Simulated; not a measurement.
Input and command of a calculation (plane waves; scalar-relativistic PAW potentials unless the input names others):

```yaml
crystal:
  lattice:
    - [2.0271722616, 1.1703884509, 6.6546854221]
    - [-2.0271722616, 1.1703884509, 6.6546854221]
    - [0.0, -2.3407769019, 6.6546854221]
  atoms:
    - { symbol: Zn, position: [0.0020967482, 0.0020967482, 0.0020967482], spin: 0.2 }
    - { symbol: Ga, position: [0.4984370779, 0.4984370779, 0.4984370779], spin: 0.2 }
    - { symbol: As, position: [0.1253753968, 0.1253753968, 0.1253753968], spin: 0.2 }
    - { symbol: Se, position: [0.6240917771, 0.6240917771, 0.6240917771], spin: 0.2 }
basis:
  ecutwfc: 420
kpoints:
  mp_grid: { grid: [12, 12, 12] }
hamiltonian:
  xc: pbe
scf:
  occupations: { method: gaussian, width: 0.02 }
output:
  forces: true
  eigenvalues: true
  stress: true
magnetization:
  spin_polarized: true
```

```bash
dft run input.yaml --threads 1 --pin off --max-ram 2560MiB --backend cpu --events-out ev --progress --plain --runs-dir out
```

Abridged log:
```
Pseudopotentials: kind: paw
Pseudopotential: Zn, paw, valence charge 12, recommended cutoff 420 eV (normal)
Pseudopotential: Ga, paw, valence charge 13, recommended cutoff 420 eV (normal)
Pseudopotential: As, paw, valence charge 15, recommended cutoff 420 eV (normal)
Pseudopotential: Se, paw, valence charge 16, recommended cutoff 420 eV (normal)
Functional definition: PBE
Crystal: 4 atoms, lattice volume = 94.733 Å³
Basis set: ecut = 420 eV, 1853 PW (Γ), FFT grids on a1−a3, a2−a3, a3, exchange–correlation on 60×60×96 points (8 copies of the dense FFT grid, shifted against one another)
Bands: 35, of which v1, the nominal top of the filled ones, is band 28 counted from 1 (27 counted from 0)
Symmetry: 6 space group operations
Space group: R3m (ITA 160), of the structure as read, at distance tolerance 4.6e-5 Å
Magnetic group: BNS 160.65 (UNI 1295), of the structure as read, at distance tolerance 4.6e-5 Å
k-points: 189 of 1728 (time reversal used)
Initial density: superposition of atomic densities (chi_scale 0.1, normalization cell, long waves kept (reshape's long-wave potential 0.19 eV rms))
Starting moments: Σ|m| = 0.8 μB on 4 of 4 sites
Initial wavefunctions: pseudopotential atomic-orbital guess
Functional: x = pbe(κ = 0.804, μ = 0.21951497), c = pbe(β = 0.06672455)
SCF iter   1: F=—  HF=-17430.502542 eV  |F-HF|=—  |Δ(HF+E_count)|=         —  Δρ=3.45e-2 (↑2.56e-2 ↓3.45e-2) dr2=4.15e0  dr2_m=2.63e-1  M=0.003 μB ∫|m|=0.024 μB  β_m=0.30  ethr=3.10e-3  ⟨swp⟩=6.1  Hψ=55167  notcnv=0
spin=Collinear: Resta preconditioning applied to the charge; magnetization (m = ρ↑ − ρ↓) channel mixes plain (no charge-response kernel on spin).
SCF iter   2: F=—  HF=-17429.764079 eV  |F-HF|=—  |Δ(HF+E_count)|=   7.38e-1  Δρ=2.14e-2 (↑1.74e-2 ↓2.14e-2) dr2=1.55e0  dr2_m=1.30e-1  M=0.000 μB ∫|m|=0.017 μB  β_m=0.30  ethr=3.10e-3  ⟨swp⟩=2.1  Hψ=18427  notcnv=0  defer=752
SCF iter   3: F=—  HF=-17429.340871 eV  |F-HF|=—  |Δ(HF+E_count)|=   4.23e-1  Δρ=1.03e-2 (↑1.02e-2 ↓1.03e-2) dr2=1.26e-1  dr2_m=6.46e-2  M=0.000 μB ∫|m|=0.013 μB  β_m=0.30  ethr=2.77e-3  ⟨swp⟩=2.9  Hψ=19165  notcnv=0  defer=774
SCF iter   4: F=—  HF=-17429.312560 eV  |F-HF|=—  |Δ(HF+E_count)|=   2.83e-2  Δρ=6.80e-3 (↑6.80e-3 ↓6.41e-3) dr2=2.67e-2  dr2_m=3.21e-2  M=0.000 μB ∫|m|=0.010 μB  β_m=0.30  ethr=2.25e-4  ⟨swp⟩=3.0  Hψ=26947  notcnv=0  defer=770
SCF iter   5: F=—  HF=-17429.315000 eV  |F-HF|=—  |Δ(HF+E_count)|=   2.44e-3  Δρ=4.67e-3 (↑4.67e-3 ↓4.10e-3) dr2=2.84e-3  dr2_m=1.59e-2  M=0.000 μB ∫|m|=0.007 μB  β_m=0.30  ethr=4.78e-5  ⟨swp⟩=3.1  Hψ=22783  notcnv=0  defer=768
SCF iter   6: F=—  HF=-17429.315134 eV  |F-HF|=—  |Δ(HF+E_count)|=   1.34e-4  Δρ=3.25e-3 (↑3.25e-3 ↓2.92e-3) dr2=1.37e-3  dr2_m=7.93e-3  M=0.000 μB ∫|m|=0.006 μB  β_m=0.30  ethr=5.08e-6  ⟨swp⟩=2.3  Hψ=24063  notcnv=0  defer=768
Mixer restart at iter 6: flushing history
spin-set hold released at iteration 6 (site moments contracting): the magnetisation degrees of freedom join the quasi-Newton model from the next iteration; the mixer history was flushed
SCF iter   7: F=—  HF=-17429.315635 eV  |F-HF|=—  |Δ(HF+E_count)|=   5.01e-4  Δρ=2.30e-3 (↑2.30e-3 ↓2.08e-3) dr2=8.59e-4  dr2_m=3.95e-3  M=0.000 μB ∫|m|=0.004 μB  β_m=0.65  ethr=2.45e-6  ⟨swp⟩=1.4  Hψ=16441  notcnv=0  defer=768
SCF iter   8: F=—  HF=-17429.316691 eV  |F-HF|=—  |Δ(HF+E_count)|=   1.06e-3  Δρ=1.25e-4 (↑1.15e-4 ↓1.25e-4) dr2=8.67e-5  dr2_m=9.19e-7  M=0.000 μB ∫|m|=0.001 μB  β_m=0.62  ethr=1.53e-6  ⟨swp⟩=2.0  Hψ=19254  notcnv=0  defer=768
SCF iter   9: F=—  HF=-17429.316747 eV  |F-HF|=—  |Δ(HF+E_count)|=   5.62e-5  Δρ=7.34e-5 (↑7.34e-5 ↓6.93e-5) dr2=3.33e-5  dr2_m=2.27e-7  M=0.000 μB ∫|m|=0.000 μB  β_m=0.81  ethr=1.55e-7  ⟨swp⟩=2.0  Hψ=23664  notcnv=0  defer=768
SCF iter  10: F=—  HF=-17429.316805 eV  |F-HF|=—  |Δ(HF+E_count)|=   5.80e-5  Δρ=4.67e-5 (↑4.65e-5 ↓4.67e-5) dr2=8.18e-6  dr2_m=5.88e-9  M=0.000 μB ∫|m|=0.000 μB  β_m=0.68  ethr=5.94e-8  ⟨swp⟩=2.0  Hψ=19298  notcnv=0  defer=768
SCF iter  11: F=—  HF=-17429.316808 eV  |F-HF|=—  |Δ(HF+E_count)|=   3.35e-6  Δρ=2.29e-5 (↑2.02e-5 ↓2.29e-5) dr2=1.20e-6  dr2_m=3.01e-9  M=0.000 μB ∫|m|=0.000 μB  β_m=0.63  ethr=1.46e-8  ⟨swp⟩=2.0  Hψ=19340  notcnv=0  defer=768
SCF iter  12: F=—  HF=-17429.316809 eV  |F-HF|=—  |Δ(HF+E_count)|=   7.30e-7  Δρ=7.04e-6 (↑5.65e-6 ↓7.04e-6) dr2=1.27e-7  dr2_m=1.41e-9  M=0.000 μB ∫|m|=0.000 μB  β_m=0.76  ethr=2.15e-9  ⟨swp⟩=2.0  Hψ=17168  notcnv=0  defer=768
SCF iter  13: F=—  HF=-17429.316809 eV  |F-HF|=—  |Δ(HF+E_count)|=   1.66e-7  Δρ=4.70e-6 (↑3.96e-6 ↓4.70e-6) dr2=4.42e-8  dr2_m=2.02e-10  M=0.000 μB ∫|m|=0.000 μB  β_m=0.65  ethr=1.79e-10  ⟨swp⟩=10.0  Hψ=64023  notcnv=0
SCF iter  14: F=-17429.316809 eV  HF=-17429.316809 eV  |F-HF|=2.26e-9  |Δ(HF+E_count)|=   1.07e-8  Δρ=4.97e-7 (↑4.82e-7 ↓4.97e-7) dr2=1.15e-9  dr2_m=1.39e-11  M=0.000 μB ∫|m|=0.000 μB  ethr=7.90e-11  ⟨swp⟩=4.4  Hψ=42322  notcnv=0
SCF 1 converged in 14 iterations: F = -17429.316809 eV  dr2 = 1.15e-9
WARN: the starting moments were not kept: the SCF closed with an absolute magnetisation of 5.1e-6 μB, where they sum to 0.8 μB in size (4 sites). That is at most 0.1 of that sum. Measured as dr2_m measures the in/out step, that magnetisation stands 1.8e-12 eV from none, at or under the dr2_threshold of 1.0e-7 eV: it is no larger than a step whose dr2_m would equal this threshold. The system may hold no moment; this SCF shows only that its start led to no more than that. To try another start: raise the starting moments (crystal.atoms[].spin, magnetization.per_species, magnetization.initial_magn ...
SCF converged after 14 iterations
Magnetization: 0.0000 μB (28.0000 up, 28.0000 down)
Absolute magnetization: 0.0000 μB (∫|ρ↑−ρ↓|, with the PAW one-centre terms)
Spin contamination: 0.0000 ħ² per cell (⟨S²⟩ above its minimum at these occupations)
Per-site moments (μB) at R_I (Å): [(2.77237206e-7, 1.01522102), (3.21283459e-7, 1.01949322), (-5.99652969e-7, 1.01522102), (-1.06516244e-6, 1.03327685)]
Free energy (F): -17429.316809 eV
Harris-Foulkes:  -17429.316809 eV  (|F-HF|=2.26e-9)
Internal energy: -17429.316809 eV  (E = F + TS)
E sigma→0 (E₀):  -17429.316809 eV
Fermi energy:    7.277534 eV
--- Forces (eV/Å), atoms counted from 1 ---
  atom   1  Zn     0.00000000     0.00000000     0.00632894
  atom   2  Ga     0.00000000     0.00000000    -0.00201936
  atom   3  As     0.00000000     0.00000000    -0.00005612
  atom   4  Se     0.00000000     0.00000000    -0.00425090
--- Stress (GPa, compression-positive) ---
        0.026795       0.000000       0.000000
        0.000000       0.026795       0.000000
        0.000000       0.000000      -0.033595
  P = ⅓ Tr σ = 0.0067 GPa (0.067 kbar)
```

Apart from outputs, empty bands and the relaxation, which only the reference makes, the input differs from a reference run on usual settings in magnetization: not typed → {"spin_polarized": true} (small starting moments). The reference, at the same geometry, ended its own course with pressure 0.01 GPa, largest force 0.006 eV/Å, gap on the mesh 0.54 eV. This run converged in 14 SCF iterations with an energy at zero smearing within 0.01 meV/atom of the reference's, pressure 0.01 GPa, largest force 0.006 eV/Å, gap on the mesh 0.54 eV.

The run took 3.3 min on 1 thread of Arm Neoverse V1, on a shared host, peak memory 1.1 GiB.